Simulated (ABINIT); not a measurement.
Input of an ABINIT 10.8.3 (patched build) run:

run.abi

```
# Pseudopotentials
pp_dirpath "./"
pseudos "Zr.GGA_PBE-JTH.xml, O.GGA_PBE-JTH.xml"

# Structure
acell 3.5992763378 3.5992763378 3.5992763378 Angstrom
rprim
     0.0000000000     0.7071067812     0.7071067812
     0.7071067812     0.0000000000     0.7071067812
     0.7071067812     0.7071067812     0.0000000000
ntypat 2
znucl 40 8
natom 3
typat 1 2 2
xred
    -0.0118510000    -0.0039070000     0.0185300000
     0.7556170000     0.7553260000     0.7341640000
     0.2543220000     0.2609010000     0.2334010000
chkprim 0
chksymtnons 0
tolsym 1.0e-6

# Plane-wave basis
ecut 23.0
pawecutdg 45.0

# k points
kptopt 1
ngkpt 9 9 9
nshiftk 1
shiftk 0.0 0.0 0.0

# Exchange and correlation
ixc 11

# Bands and occupations
nband 16
occopt 3
tsmear 0.05 eV

# SCF cycle
nstep 100
tolvrs 1.0e-9

# Output
iomode 3
prtwf 0
prteig 0
prtebands 0
enunit 1
prtden 1
prtvha 1
prtvclmb 1
prtpot 1
```

Potentials or basis: JTH PAW PBE v2.0.

Launch:

```console
$ abinit run.abi > log 2>&1
```

Task: Predict the largest force.

Result: 0.546 eV/Å.

Task: Predict the band gap on the k mesh.

Result: 3.48 eV, indirect (least direct gap 3.92 eV).

Forces in eV/Å, atoms in the order of the input:
```
Zr  -0.287 -0.248  0.393
O    0.325  0.159 -0.148
O   -0.038  0.089 -0.244
```

Caveat: an odd mesh through Γ misses points on the zone boundary, where band edges often lie.

The PBE single point behind this (3 atoms in its input) took 4.1 min on one thread of Arm Neoverse V1. The host was shared with other jobs.
